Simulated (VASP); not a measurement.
# ZrH2 (I4/mmm) in VASP: equation of state, part 2 of 2

VASP 6.6.1. Earlier steps stand in the parts before.

**6. Equation of state, PBE, 9.49 Å³/atom (volume scaled by 1.04)**

Contents of INCAR:

```
  PREC = Accurate
  ENCUT = 520
  EDIFF = 1E-7
  ISMEAR = -1
  SIGMA = 0.05
  LREAL = False
  LASPH = True
  NELM = 60
  ALGO = Normal
  ISIF = 2
  LWAVE = False
  LCHARG = False
  GGA = PE
  NBANDS = 14
```

Contents of KPOINTS:

```
Automatic mesh
0
Gamma
  11 11 11
```

Contents of POSCAR:

```
ZrH2
1.0
   -1.7760684349      1.7760684349      2.2568125720
    1.7760684349     -1.7760684349      2.2568125720
    1.7760684349      1.7760684349     -2.2568125720
Zr H
1 2
Direct
    0.0000000000      0.0000000000      0.0000000000
    0.2500000000      0.7500000000      0.5000000000
    0.7500000000      0.2500000000      0.5000000000
```

Potentials or basis: VASP PAW PBE potentials, release 64 (Zr_sv, H).

Started as:

```console
cat potpaw_PBE.64/Zr_sv/POTCAR potpaw_PBE.64/H/POTCAR > POTCAR
mpirun -np 1 vasp_std > vasp.out
```

OUTCAR:

```text
PREC = Accurate
   ENCUT = 520
   EDIFF = 1E-7
   ISMEAR = -1
   LREAL = False
   LASPH = True
   NELM = 60
   ISIF = 2
   GGA = PE

 ion  position               nearest neighbor table
   1  0.000  0.000  0.000-   3 2.10   2 2.10   2 2.10   3 2.10   2 2.10   3 2.10   3 2.10   2 2.10

   2  0.250  0.750  0.500-   1 2.10   1 2.10   1 2.10   1 2.10
   3  0.750  0.250  0.500-   1 2.10   1 2.10   1 2.10   1 2.10

  LATTYP: Found a body centered tetragonal cell.
 ALAT       =     3.5521368698
 C/A-ratio  =     1.2706788363

  Lattice vectors:

 A1 = (  -1.7760684349,   1.7760684349,   2.2568125720)
 A2 = (   1.7760684349,  -1.7760684349,   2.2568125720)
 A3 = (   1.7760684349,   1.7760684349,  -2.2568125720)

Analysis of symmetry for initial positions (statically):
=====================================================================
 Subroutine PRICEL returns:
 Original cell was already a primitive cell.

 Routine SETGRP: Setting up the symmetry group for a
 body centered tetragonal supercell.

 Subroutine GETGRP returns: Found 16 space group operations
[... 210 lines left out ...]
      8       7.7664      1.99979
      9       8.4304      0.03251
     10       9.7626      0.00000
     11      10.7928      0.00000
     12      19.0869      0.00000
     13      19.6246      0.00000
     14      19.6246      0.00000
[... 649 lines left out ...]
      1     -41.0593      2.00000
      2     -19.4436      2.00000
      3     -19.0935      2.00000
      4     -18.9575      2.00000
      5       1.3240      2.00000
      6       3.2864      2.00000
      7       7.0742      2.00000
      8       9.0194      0.00000
      9      11.1426      0.00000
     10      12.2362      0.00000
     11      14.0044      0.00000
     12      14.4514      0.00000
     13      16.7043      0.00000
     14      19.9573      0.00000

 [... further k-points ...]

------------------------ aborting loop because EDIFF is reached ----------------------------------------

  FORCE on cell =-STRESS in cart. coord.  units (eV):
  Direction    XX          YY          ZZ          XY          YZ          ZX
  --------------------------------------------------------------------------------------
  -------------------------------------------------------------------------------------
  Total       -0.6711336     -0.6711336     -0.6751326      0.0000000     -0.0000000      0.0000000
  in kB      -37.7611048    -37.7611048    -37.9861094      0.0000000     -0.0000000      0.0000000
  external PRESSURE =     -37.8361064 kB  Pullay stress =       0.0000000 kB

 VOLUME and BASIS-vectors are now :
 -----------------------------------------------------------------------------
  energy-cutoff  :      520.00
  volume of cell :       28.48
      direct lattice vectors                 reciprocal lattice vectors
    -1.776068435  1.776068435  2.256812572     0.000000000  0.281520684  0.221551407
     1.776068435 -1.776068435  2.256812572     0.281520684  0.000000000  0.221551407
     1.776068435  1.776068435 -2.256812572     0.281520684  0.281520684  0.000000000

 POSITION                                       TOTAL-FORCE (eV/Angst)
 -----------------------------------------------------------------------------------
      0.00000      0.00000      0.00000        -0.000000      0.000000     -0.000000
      1.77607      0.00000      1.12841         0.000000     -0.000000     -0.000000
      0.00000      1.77607      1.12841        -0.000000      0.000000      0.000000
 -----------------------------------------------------------------------------------
    total drift:                               -0.000000     -0.000000      0.000000

  FREE ENERGIE OF THE ION-ELECTRON SYSTEM (eV)
  ---------------------------------------------------
  free  energy   TOTEN  =       -17.0021307991 eV

  energy  without entropy=      -16.9965756709  energy(sigma->0) =      -16.99935323
```

Wall time 42 s (1 thread of Intel Xeon Platinum 8488C (Sapphire Rapids), shared host); peak memory 0.19 GiB.

What came out:

```
Free energy            : -17.0021 eV
Pressure               : -3.8 GPa
Band gap on the k mesh : none (metal or under the smearing width)
```

**7. Equation of state, PBE, 9.67 Å³/atom (volume scaled by 1.06)**

Contents of INCAR:

```
SYSTEM = ZrH2
PREC = Accurate
ENCUT = 520
EDIFF = 1E-7
ISMEAR = -1
SIGMA = 0.05
LREAL = .False.
LASPH = .True.
NELM = 60
ALGO = Normal
ISIF = 2
LWAVE = .False.
LCHARG = .False.
GGA = PE
NBANDS = 14
```

Contents of KPOINTS:

```
Automatic mesh
0
Gamma
  11 11 11
  0 0 0
```

Contents of POSCAR:

```
ZrH2
1.0
   -1.7873812777      1.7873812777      2.2711875619
    1.7873812777     -1.7873812777      2.2711875619
    1.7873812777      1.7873812777     -2.2711875619
Zr H
1 2
Direct
    0.0000000000      0.0000000000      0.0000000000
    0.2500000000      0.7500000000      0.5000000000
    0.7500000000      0.2500000000      0.5000000000
```

Started as:

```console
cat potpaw_PBE.64/Zr_sv/POTCAR potpaw_PBE.64/H/POTCAR > POTCAR
mpirun -np 1 vasp_std > vasp.out
```

It took 54 s on 1 thread of Intel Xeon Platinum 8488C (Sapphire Rapids), shared host; peak memory 0.19 GiB.

The run converged. Its results:

- Free energy: -16.9861 eV
- Pressure: -6.0 GPa
- Band gap on the k mesh: none (metal or under the smearing width)

**8. Equation of state, PBE**

Potentials or basis: VASP PAW PBE potentials, release 64 (Zr_sv, H).

No new run: the results of the series are fitted here.

Results:

| Property | Result |
| --- | --- |
| Equilibrium volume | 9.23 Å³/atom |
| Bulk modulus at fixed shape and positions | 134 GPa |
| Pressure derivative of the bulk modulus | 3.9 |

Energy against volume, from the lowest point:
| volume (Å³/atom) | energy (meV/atom) |
| --- | --- |
| 8.579 | 21.11 |
| 8.762 | 10.38 |
| 8.944 | 3.52 |
| 9.127 | 0.17 |
| 9.309 | 0.00 |
| 9.492 | 2.72 |
| 9.674 | 8.05 |

Caveat: the cell was scaled at fixed shape and fractional positions, which overstates the stiffness of a crystal with free parameters, most of all of layers and chains.
